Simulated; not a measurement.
## Calculated with an electronic-structure code: ZnNi, relaxation

The command:

```bash
dft run input.yaml --threads 1 --pin off --max-ram 2560MiB --backend cpu --events-out ev --progress --plain --runs-dir out
```

The input file (plane waves):

```yaml
crystal:
  lattice:
    - [3.918742, 0.0, 0.0]
    - [0.0, 3.918742, 0.0]
    - [0.0, 0.0, 3.233591]
  atoms:
    - { symbol: Zn, position: [0.0, 0.5, 0.5] }
    - { symbol: Zn, position: [0.5, 0.0, 0.5] }
    - { symbol: Ni, position: [0.5, 0.5, 0.0] }
    - { symbol: Ni, position: [0.0, 0.0, 0.0] }
  symmetry: { tolerance: 0.0003 }
kpoints:
  mp_grid: { grid: [5, 5, 6], shift: [0, 0, 0] }
magnetization:
  spin_polarized: false
scf:
  occupations: { method: fermi_dirac }
  initial_density: { chi_scale: 0.3 }
  eigensolver: { kind: davidson }
hamiltonian:
  pseudopotentials: { kind: paw }
  xc: pbe
basis:
  ecutwfc: 420
  precision: f64
output:
  forces: true
  stress: true
  eigenvalues: true
relax:
  max_steps: 40
  cell: {}
```

Origin of the cell: a database entry, scaled a little.

The smearing width isn't typed, so it takes its default of 0.1 eV.

Output (shortened):

```
SCF iter   1: F=—  HF=-18318.417844 eV  Δρ=5.76e-2  dr2=9.73e-1
SCF iter   2: F=—  HF=-18318.478886 eV  Δρ=1.47e-2  dr2=4.85e-2  defer=7
SCF iter   3: F=—  HF=-18318.519311 eV  Δρ=5.84e-3  dr2=7.68e-3  defer=4
SCF iter   4: F=—  HF=-18318.523106 eV  Δρ=5.09e-3  dr2=1.25e-2  defer=3
SCF iter   5: F=—  HF=-18318.520424 eV  Δρ=2.58e-3  dr2=1.98e-3
SCF iter   6: F=—  HF=-18318.520004 eV  Δρ=5.56e-4  dr2=1.30e-4
SCF iter   7: F=—  HF=-18318.519990 eV  Δρ=1.16e-4  dr2=7.66e-6
SCF iter   8: F=—  HF=-18318.519995 eV  Δρ=3.53e-5  dr2=4.07e-7
SCF iter   9: F=-18318.519995 eV  HF=-18318.519995 eV  Δρ=1.29e-5  dr2=5.42e-8
relax step   1: F+E_penalty+E_count = -18318.519995 eV  Δ(F+E_penalty+E_count) = +0.000e0 eV  max|allowed force component| = 0.0 eV/Å  Δτ_max = 0.0000 Å  P = -3.878 GPa  Ω = 49.657 Å³  (9 SCF […]
relax step   2: F+E_penalty+E_count = -18318.535400 eV  Δ(F+E_penalty+E_count) = -1.540e-2 eV  max|allowed force component| = 0.0 eV/Å  Δτ_max = 0.0000 Å  P = -1.588 GPa  Ω = 48.815 Å³  energ […]
relax step   3: F+E_penalty+E_count = -18318.538915 eV  Δ(F+E_penalty+E_count) = -3.515e-3 eV  max|allowed force component| = 0.0 eV/Å  Δτ_max = 0.0000 Å  P = +0.159 GPa  Ω = 48.227 Å³  energ […]
relax step   4: F+E_penalty+E_count = -18318.539079 eV  Δ(F+E_penalty+E_count) = -1.644e-4 eV  max|allowed force component| = 0.0 eV/Å  Δτ_max = 0.0000 Å  P = +0.092 GPa  Ω = 48.249 Å³  energ […]
relax step   5: F+E_penalty+E_count = -18318.539407 eV  Δ(F+E_penalty+E_count) = -3.282e-4 eV  max|allowed force component| = 0.0 eV/Å  Δτ_max = 0.0000 Å  P = +0.004 GPa  Ω = 48.280 Å³  energ […]
relax step   6: F+E_penalty+E_count = -18318.539426 eV  Δ(F+E_penalty+E_count) = -1.895e-5 eV  max|allowed force component| = 0.0 eV/Å  Δτ_max = 0.0000 Å  P = +0.001 GPa  Ω = 48.281 Å³  energ […]
relax step   7: F+E_penalty+E_count = -18318.538414 eV  Δ(F+E_penalty+E_count) = +1.012e-3 eV  max|allowed force component| = 0.0 eV/Å  Δτ_max = 0.0000 Å  P = +0.013 GPa  Ω = 48.281 Å³  stress off target by 1.57e-2 GPa […]
SCF 7 converged in 8 iterations: F = -18318.538414 eV  dr2 = 4.00e-12
basis re-selected at this cell: Δ(F+E_penalty+E_count) = +1.012e-3 eV, ΔP = +0.012 GPa vs the last step (what re-selecting the basis moved, of the pressure what is left beyond the Pulay corre […]
SCF converged after 8 iterations
Free energy (F): -18318.538414 eV
Harris-Foulkes:  -18318.538414 eV  (|F-HF|=3.64e-12)
Internal energy: -18318.497935 eV  (E = F + TS)
E sigma→0 (E₀):  -18318.518174 eV
Entropy (-TS):   -0.040479 eV (-10.120 meV/atom)
Fermi energy:    15.001152 eV
--- Per-component energies (eV) ---
  E_band       = -467.862105
  E_kinetic    = 832.464209
  E_local      = -10279.601170  (includes V_loc(G=0)·N_el)
  E_nonlocal   = 2499.846971
  E_hartree    = 4326.300693
  E_xc         = -446.207677
  E_vxc        = -325.553466  (∫ρ·V_xc dr)
  E_paw        = -6916.288850  (= ΣΔE_a)
  E_vpaw       = -1847.620433  (= ΣTr[D̂ρ^β])
  E_aug_tail   = 0.000444  (compensation charges beyond the density's cutoff)
  E_ewald      = -8335.012554
  E_smearing   = -0.040479  (= −TS)
  Σ components = -18318.538414   (vs F -18318.538414, Δ=0.00e0)
--- Forces (eV/Å), atoms counted from 1 ---
  atom   1  Zn    -0.000000    -0.000000     0.000000
  atom   2  Zn    -0.000000    -0.000000     0.000000
  atom   3  Ni    -0.000000    -0.000000     0.000000
  atom   4  Ni    -0.000000    -0.000000     0.000000
  max |Σ_I F_I| component: 0.0 eV/Å
--- Stress (GPa, compression-positive) ---
        0.015700      -0.000000       0.000000
        0.000000       0.015700       0.000000
        0.000000       0.000000       0.008381
  P = ⅓ Tr σ = 0.0133 GPa (0.133 kbar)
--- Relaxed structure (6 steps of the walk, 6 accepted, 1 SCFs on fresh bases) ---
  F+E_penalty+E_count = -18318.538414 eV   max|allowed force component| = 0.0 eV/Å   (the final SCF, on the basis selected at the relaxed cell)
  cell:  # Å, volume = 48.2812 Å³
    - [3.850043, 0.0, 0.0]
    - [0.0, 3.850043, 0.0]
    - [0.0, 0.0, 3.257218]
  atoms:
    - { symbol: Zn, position: [0.0, 0.5, 0.500000] }
    - { symbol: Zn, position: [0.5, 0.0, 0.500000] }
    - { symbol: Ni, position: [0.5, 0.5, 0.0] }
    - { symbol: Ni, position: [0.0, 0.0, 0.0] }
```

Caveats: no spin polarisation, so a magnetic state may lie lower; the k mesh is coarse if the cell is a metal; the relaxation held the start's symmetry, so the end may be a saddle point.

It ran for 23 s on 1 thread of Intel(R) Xeon(R) Platinum 8375C CPU @ 2.90GHz (Ice Lake) (shared host), peak memory 0.39 GiB, from the program's own first density.
